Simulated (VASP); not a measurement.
The system is BaO2.

```
Ba O
1.0
    -1.90080    1.90080    3.38930
     1.90080   -1.90080    3.38930
     1.90080    1.90080   -3.38930
Ba O
1 2
Direct
  0.00000 0.00000 0.00000
  0.60930 0.60930 0.00000
  0.39070 0.39070 0.00000
```

Base run:

- Program: VASP 6.6.1
- Functional: PBEsol
- Potentials or basis: VASP PAW PBE potentials, release 64 (Ba_sv, O)
- Cutoff: 520 eV
- k mesh: 10 × 10 × 10
- Occupations: fermi-dirac, width 0.05 eV
- Spin: no spin polarisation

Its results: band gap on the k mesh 1.99 eV, direct.

The run is repeated on the same cell with these changes: functional from PBEsol to PBE. What comes out?

Band gap on the k mesh 2.16 eV, direct.

Caveats: spin-orbit coupling is left out, which moves the levels of the heavy elements.

Wall times with 3 atoms in the input: PBEsol band structure, 2 min; PBE band structure, 2.5 min. They ran on one MPI rank of Intel Xeon Platinum 8259CL (Skylake/Cascade Lake). This isn't a like-for-like benchmark. The hosts were shared with other jobs.
